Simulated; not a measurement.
AuTe2

Computed with an electronic-structure code (plane waves, PAW, 420 eV cutoff): PBE with spin–orbit coupling, two-component spinors, 10×10×8 k-mesh, Gaussian smearing of 0.05 eV. The datasets are the program's generated set soft_2.

```cif
data_structure
_symmetry_space_group_name_H-M 'C2/m'
_symmetry_Int_Tables_number 12
_cell_length_a 7.3087
_cell_length_b 4.2297
_cell_length_c 5.1887
_cell_angle_alpha 90.000
_cell_angle_beta 90.131
_cell_angle_gamma 90.000
_cell_volume 160.40
loop_
_atom_site_label
_atom_site_type_symbol
_atom_site_symmetry_multiplicity
_atom_site_Wyckoff_symbol
_atom_site_fract_x
_atom_site_fract_y
_atom_site_fract_z
_atom_site_occupancy
Te1 Te 4 i 0.66931 0.00000 0.28773 1
Au1 Au 2 a 0.00000 0.00000 0.00000 1
```

The chain of runs began from a cell as deposited in COD, expanded in volume. The relaxation kept the space group but changed the cell's proportions, one axis by 4 % at equal volume, so the results may not describe the measured structure. At a tolerance of 0.15 Å the relaxed cell reads as P-3m1. The database's entry of this formula in the relaxed cell's space group, C2/m, has axes of 4.415 × 5.070 × 7.195 Å and 26.84 Å³/atom (1988), the relaxed one 4.230 × 5.189 × 7.309 Å and 26.73.

Cell and atoms are those of this level's equilibrium.

The run used a cell of 3 atoms; the mesh refers to it.

```json
{
  "Volume": "26.73 Å³/atom",
  "Formation energy from the elements (0 K, uncorrected)": "-0.07 eV/atom"
}
```

(1) Estimate the band gap at this level of theory (PBE+SOC).

(2) Fill in the site spin moments (PBE+SOC).

Answers:

(1) zero (metallic).

(2) none.

The calculation's cell holds 51 valence electrons, an odd number. Without magnetic order each Kramers pair of bands takes two, so one stays part-filled and the crystal must be a metal.

Run time: the run behind this (3 atoms in its input, 3 SCF iterations) took 7.8 min (wall time) on 4 threads of Arm Neoverse V1, with a peak memory of 4.5 GiB. The command was `dft run input.yaml --threads 4 --pin off --max-ram 7168MiB --backend cpu --events-out ev --progress --plain --runs-dir out`. The host was shared, so the time is rough. The program was a development build.
